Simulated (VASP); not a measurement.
# BaO2 (I4/mmm) in VASP: notebook, part 2 of 2

VASP 6.6.1.

**4. Single point, PBE**

Input file INCAR:

```
PREC = Accurate ; ENCUT = 520
EDIFF = 1E-6 ; ISMEAR = 0
SIGMA = 0.05 ; LREAL = False
LASPH = True ; NELM = 100
ALGO = Fast ; ISIF = 2
LWAVE = False ; LCHARG = False
GGA = PE ; NBANDS = 18
```

Input file KPOINTS:

```
regular mesh
0
Gamma
  12 12 12
```

Input file POSCAR:

```
BaO2
1.0
   -1.8701365734      1.8701365734      3.5013555255
    1.8701365734     -1.8701365734      3.5013555255
    1.8701365734      1.8701365734     -3.5013555255
Ba O
1 2
Direct
    0.0000000000      0.0000000000      0.0000000000
    0.3907000000      0.3907000000      0.0000000000
    0.6093000000      0.6093000000      0.0000000000
```

The run is started by

```bash
$ cat potpaw_PBE.64/Ba_sv/POTCAR potpaw_PBE.64/O/POTCAR > POTCAR
$ mpirun -np 1 vasp_std > vasp.out
```

Run time: 2.8 min. Hardware: 1 thread of AMD EPYC 9R45 (Zen 5), shared host; peak memory 0.28 GiB.

It converged, with:

* Free energy: -17.2967 eV
* Pressure: 4.6 GPa
* Largest force: 0.574 eV/Å
* Band gap on the k mesh: 2.47 eV, direct

Forces in eV/Å, atoms in the order of the input:
```
Ba   0.000  0.000  0.000
O    0.000  0.000  0.574
O    0.000  0.000 -0.574
```

Stress tensor (GPa, compression positive):
```
 7.20  0.00  0.00
 0.00  7.20  0.00
 0.00  0.00 -0.51
```

Levels at points of the mesh, in eV from the valence-band top:
```tsv
k point	band 9	band 10	band 11	band 12	band 13	band 14
(0.00, 0.00, 0.00)	-2.95	-1.04	-1.04	3.43	4.59	5.33
(0.50, 0.00, 0.00)	-4.19	-0.36	-0.26	2.87	5.27	6.30
(0.50, 0.50, 0.00)	-2.54	-2.18	-0.34	4.27	6.71	7.11
(0.50, 0.50, 0.50)	-2.98	0.00	0.00	2.47	3.72	6.32
```

Caveat: spin-orbit coupling is left out, which moves the levels of the heavy elements.

**5. Single point, PBE**

Input file INCAR:

```
PREC = Accurate
ENCUT = 520
EDIFF = 1E-7
ISMEAR = 0
SIGMA = 0.05
LREAL = F
LASPH = T
NELM = 100
ALGO = Fast
ISIF = 2
LWAVE = F
LCHARG = F
GGA = PE
NBANDS = 18
```

Input file KPOINTS:

```
Automatic mesh
0
Gamma
  12 12 12
```

Input file POSCAR:

```
BaO2
1.0
   -1.8413606651      1.8413606651      3.6116456611
    1.8413606651     -1.8413606651      3.6116456611
    1.8413606651      1.8413606651     -3.6116456611
Ba O
1 2
Direct
    0.0000000000      0.0000000000      0.0000000000
    0.3907000000      0.3907000000      0.0000000000
    0.6093000000      0.6093000000      0.0000000000
```

Potentials or basis: VASP PAW PBE potentials, release 64 (Ba_sv, O).

The run is started by

```bash
$ cat potpaw_PBE.64/Ba_sv/POTCAR potpaw_PBE.64/O/POTCAR > POTCAR
$ mpirun -np 1 vasp_std > vasp.out
```

OUTCAR:

```text
PREC = Accurate
   ENCUT = 520
   EDIFF = 1E-7
   ISMEAR = 0
   LREAL = F
   LASPH = T
   NELM = 100
   ISIF = 2
   GGA = PE

 ion  position               nearest neighbor table
   1  0.000  0.000  0.000-   3 2.72   3 2.72   3 2.72   2 2.72   3 2.72   2 2.72   2 2.72   2 2.72
                             2 2.82   3 2.82
   2  0.391  0.391  0.000-   3 1.58   1 2.72   1 2.72   1 2.72   1 2.72   1 2.82
   3  0.609  0.609  0.000-   2 1.58   1 2.72   1 2.72   1 2.72   1 2.72   1 2.82

  LATTYP: Found a body centered tetragonal cell.
 ALAT       =     3.6827213302
 C/A-ratio  =     1.9614004630

  Lattice vectors:

 A1 = (  -1.8413606651,   1.8413606651,   3.6116456611)
 A2 = (   1.8413606651,  -1.8413606651,   3.6116456611)
 A3 = (   1.8413606651,   1.8413606651,  -3.6116456611)

Analysis of symmetry for initial positions (statically):
=====================================================================
 Subroutine PRICEL returns:
 Original cell was already a primitive cell.

 Routine SETGRP: Setting up the symmetry group for a
 body centered tetragonal supercell.

 Subroutine GETGRP returns: Found 16 space group operations
 (whereof 16 operations were pure point group operations)
 out of a pool of 16 trial point group operations.

The static configuration has the point symmetry D_4h.

Analysis of symmetry for dynamics (positions and initial velocities):
=====================================================================
 Subroutine PRICEL returns:
 Original cell was already a primitive cell.

 Routine SETGRP: Setting up the symmetry group for a
 body centered tetragonal supercell.

 Subroutine GETGRP returns: Found 16 space group operations
 (whereof 16 operations were pure point group operations)
 out of a pool of 16 trial point group operations.

The dynamic configuration has the point symmetry D_4h.

 Subroutine INISYM returns: Found 16 space group operations
 (whereof 16 operations are pure point group operations),
 and found     1 'primitive' translations

[... 117 lines left out ...]
  volume/ion in A,a.u.               =      16.33       110.18
  Fermi-wavevector in a.u.,A,eV,Ry     =   1.253723  2.369192 21.385913  1.571820
  Thomas-Fermi vector in A             =   2.387562
   LORBIT       =      0    0 simple, 1 ext, 2 COOP (PROOUT), +10 PAW based schemes
   GGA     = PE    functional components
   LHFCALC =     F    Hartree Fock is set to
   AEXX    =    0.0000 exact exchange contribution
   IVDW    =     0    specifies the selected vdW correction
   LEPSILON=     F    determine dielectric tensor
   LRPA    =     F    only Hartree local field effects (RPA)
 non-spin polarized calculation
 RMM-DIIS sequential band-by-band and
 Gauss-broadening in eV      SIGMA  =   0.05
  energy-cutoff  :      520.00
  volume of cell :       48.98
 maximum number of plane-waves:      1342
 NGX is ok and might be reduce to    36
   NGX = 17   NGY = 17   NGZ = 17

 number of electron      21.9999998 magnetization

 Free energy of the ion-electron system (eV)
  ---------------------------------------------------
  ext. energy  EPLUGINS =         0.00000000
  ---------------------------------------------------
  free energy    TOTEN  =       -17.18383027 eV

  energy without entropy =      -17.18383027  energy(sigma->0) =      -17.18383027

 E-fermi :   2.2790     XC(G=0):  -9.9893

 val. band max:        1.9905060776   @ k =   0.5000   0.5000   0.4167
 cond. band min:       4.6172575559   @ k =  -0.2500  -0.3333   0.2500
 fundamental gap:      2.6267514783
 Fermi energy:         2.2789790876

 k-point     1 :       0.0000    0.0000    0.0000
  band No.  band energies     occupation
      1     -23.7682      2.00000
      2     -17.3696      2.00000
      3     -12.3790      2.00000
      4      -8.5427      2.00000
      5      -8.4181      2.00000
      6      -8.4181      2.00000
[... 481 lines left out ...]
      5      -8.7002      2.00000
      6      -8.5247      2.00000
[... 10 lines left out ...]
     17      11.4630      0.00000
     18      12.9813      0.00000

 [... further k-points ...]

------------------------ aborting loop because EDIFF is reached ----------------------------------------

  FORCE on cell =-STRESS in cart. coord.  units (eV):
  Direction    XX          YY          ZZ          XY          YZ          ZX
  --------------------------------------------------------------------------------------
  -------------------------------------------------------------------------------------
  Total        3.1963700      3.1963700     -1.6890981      0.0000000      0.0000000      0.0000000
  in kB      104.5501786    104.5501786    -55.2487696      0.0000000      0.0000000      0.0000000
  external PRESSURE =      51.2838625 kB  Pullay stress =       0.0000000 kB

 VOLUME and BASIS-vectors are now :
 -----------------------------------------------------------------------------
  energy-cutoff  :      520.00
  volume of cell :       48.98
      direct lattice vectors                 reciprocal lattice vectors
    -1.841360665  1.841360665  3.611645661     0.000000000  0.271538330  0.138441045
     1.841360665 -1.841360665  3.611645661     0.271538330  0.000000000  0.138441045
     1.841360665  1.841360665 -3.611645661     0.271538330  0.271538330  0.000000000

 POSITION                                       TOTAL-FORCE (eV/Angst)
 -----------------------------------------------------------------------------------
      0.00000      0.00000      0.00000         0.000000      0.000000      0.000000
      0.00000      0.00000      2.82214         0.000000      0.000000      1.227401
      0.00000      0.00000      4.40115        -0.000000     -0.000000     -1.227401
 -----------------------------------------------------------------------------------
    total drift:                                0.000000      0.000000     -0.000000

  FREE ENERGIE OF THE ION-ELECTRON SYSTEM (eV)
  ---------------------------------------------------
  free  energy   TOTEN  =       -17.1838302674 eV

  energy  without entropy=      -17.1838302674  energy(sigma->0) =      -17.18383027
```

OSZICAR:

```text
N       E                     dE             d eps       ncg     rms          rms(c)
DAV:   1     0.121217817727E+03    0.12122E+03   -0.11828E+04  5876   0.116E+03
DAV:   2    -0.125911878208E+02   -0.13381E+03   -0.12954E+03  7796   0.244E+02
DAV:   3    -0.186102115377E+02   -0.60190E+01   -0.59865E+01  7312   0.520E+01
[... 12 lines left out ...]
RMM:  16    -0.171838295974E+02   -0.90317E-06   -0.74530E-06  8013   0.713E-03    0.883E-04
RMM:  17    -0.171838299475E+02   -0.35012E-06   -0.31435E-06  7045   0.418E-03    0.119E-03
RMM:  18    -0.171838300614E+02   -0.11392E-06   -0.12156E-06  6384   0.270E-03    0.154E-03
RMM:  19    -0.171838301860E+02   -0.12457E-06   -0.57286E-07  6107   0.332E-03    0.304E-04
RMM:  20    -0.171838302674E+02   -0.81426E-07   -0.21823E-07  5372   0.215E-03
   1 F= -.17183830E+02 E0= -.17183830E+02  d E =-.246287E-18
```

stdout:

```text
POSCAR found type information on POSCAR BaO
 POSCAR found :  2 types and       3 ions
 scaLAPACK will be used
 LDA part: xc-table for (Slater+PW92), standard interpolation
 POSCAR, INCAR and KPOINTS ok, starting setup
 FFT: planning ... GRIDC
 FFT: planning ... GRID_SOFT
 FFT: planning ... GRID
[... 16 lines left out ...]
WARNING in EDDRMM: call to ZHEGV failed, returncode =   6  3     13
WARNING in EDDRMM: call to ZHEGV failed, returncode =   6  3     13
WARNING in EDDRMM: call to ZHEGV failed, returncode =   6  3     13
 num prob RMM:  19    -0.171838301860E+02   -0.12457E-06   -0.57286E-07  6107   0.332E-03    0.304E-04
WARNING in EDDRMM: call to ZHEGV failed, returncode =   6  3     13
WARNING in EDDRMM: call to ZHEGV failed, returncode =   8  4     14
WARNING in EDDRMM: call to ZHEGV failed, returncode =   6  3     13
 num prob  num prob  num prob  num prob  num prob WARNING in EDDRMM: call to ZHEGV failed, returncode =   8  4     18
 num prob WARNING in EDDRMM: call to ZHEGV failed, returncode =   8  4     18
```

It took 3.1 min on 1 thread of AMD EPYC 9R45 (Zen 5), shared host; peak memory 0.28 GiB.

What came out:

| Property | Result |
| --- | --- |
| Free energy | -17.1838 eV |
| Pressure | 5.1 GPa |
| Largest force | 1.227 eV/Å |
| Band gap on the k mesh | 2.63 eV, indirect (least direct gap 2.77 eV) |

Forces in eV/Å, atoms in the order of the input:
```
Ba   0.000  0.000  0.000
O    0.000  0.000  1.227
O    0.000  0.000 -1.227
```

Caveat: spin-orbit coupling is left out, which moves the levels of the heavy elements; forces of over 1 eV/Å show positions far from the minimum, so gaps and moduli don't describe the material at rest. A k mesh can miss the band edges.
